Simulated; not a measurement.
MoS2:

```
CELL_PARAMETERS angstrom
1.58000 0.91221 6.15000
-1.58000 0.91221 6.15000
0.00000 -1.82443 6.15000
ATOMIC_POSITIONS crystal
Mo 0.00000 0.00000 0.00000
S 0.41700 0.41700 0.41700
S 0.25000 0.25000 0.25000
```

Measurements of this composition are mostly on another form, of space group No. 194.

| Item | Value |
| --- | --- |
| Program | unnamed code |
| Task | relaxation of cell and atoms |
| Functional | revPBE |
| Potentials or basis | built-in PAW |
| Cutoff | 420 eV (not typed: the program's choice for these potentials) |
| k mesh | 10 × 10 × 10 |
| Occupations | fermi-dirac, width 0.05 eV |
| Spin | no spin polarisation |

At the start: volume 17.73 Å³/atom.

Q: How do energy, volume and symmetry change on relaxing?

A: It ends after 21 steps and the volume is 25.99 Å³/atom (+46.6 %); space group R3m (No. 160, to 0.05 Å).

Step by step:
```csv
step,energy change (eV),largest force (eV/Å),volume (Å³)
1,0.0000,0.5712,53.18
2,-0.0854,0.1403,58.31
3,-0.1184,0.0201,60.03
4,-0.1359,0.0360,62.33
5,-0.1406,0.0137,64.54
6,-0.1406,0.0099,64.67
7,-0.1407,0.0002,64.62
8,-0.1503,0.0023,64.62
9,-0.1558,0.0030,66.44
10,-0.1606,0.0170,69.16
11,-0.1621,0.0173,70.90
12,-0.1619,0.0668,72.80
13,-0.1622,0.0006,72.69
14,-0.1623,0.0010,72.49
15,-0.1644,0.0010,72.49
16,-0.1649,0.0075,73.74
17,-0.1651,0.0545,76.38
18,-0.1653,0.0127,76.76
19,-0.1652,0.0075,77.82
20,-0.1652,0.0004,77.96
21,-0.1659,0.0004,77.96
```

Final structure:
```
Mo S
1.0
     1.60167    0.92472    8.77229
    -1.60167    0.92472    8.77229
     0.00000   -1.84945    8.77229
Mo S
1 2
Direct
  0.00011 0.00011 0.00011
  0.39286 0.39286 0.39286
  0.27403 0.27403 0.27403
```

Caveat: the volume moved by over 15 %; the plane-wave basis is chosen anew once the cell has moved, so the energies of steps on either side of that aren't comparable; the PAW data sets come from PBE, with cores solved anew for the run's functional, which leaves a small shift of forces and pressure.

Timing: the revPBE cell relaxation behind this (3 atoms in its input) took 2 min on 2 threads of AMD EPYC 7R43 (Zen 3), with a peak memory of 0.56 GiB. Command: `dft run input.yaml --threads 2 --pin off --max-ram 5632MiB --backend cpu --events-out ev --progress --plain --runs-dir out`. The host was shared with other jobs. The program was a development build.
